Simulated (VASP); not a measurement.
The system is MgS.

```
Mg S
1.0
     4.05466    0.00000    0.00000
    -2.02733    3.51144    0.00000
     0.00000    0.00000    6.49076
Mg S
2 2
Direct
  0.66667 0.33333 0.49702
  0.33333 0.66667 0.99702
  0.33333 0.66667 0.37798
  0.66667 0.33333 0.87798
```

The cell comes from a database or a generator and needn't be the stable form of this composition.

Base run:

* Program: VASP 6.6.1
* Functional: PBE
* Potentials or basis: VASP PAW PBE potentials, release 64 (Mg, S)
* Cutoff: 520 eV
* k mesh: 6 × 6 × 4
* Occupations: gaussian, width 0.02 eV
* Spin: no spin polarisation

Its results: band gap on the k mesh 3.37 eV, direct; pressure -0.1 GPa.

Task: The run is repeated on the same cell with these changes: functional from PBE to r2SCAN; further incar settings from ALGO = Fast; EDIFF = 1e-06; NBANDS = 16 to ALGO = Normal; EDIFF = 1e-07; NBANDS = 16. What comes out?

Result: Band gap on the k mesh 4.03 eV, direct; pressure -1.3 GPa.

Caveats: the PAW data sets were made with another functional, which shifts forces and pressure a little (some runs).

Wall-clock times with 4 atoms in the input: PBE single point, 25 s; r2SCAN single point, 2.3 min. They ran on one MPI rank of Intel Xeon Platinum 8259CL (Skylake/Cascade Lake). Launch command: `mpirun -np 1 vasp_std > vasp.out`. This isn't a like-for-like benchmark. The hosts were shared, so the times are rough.
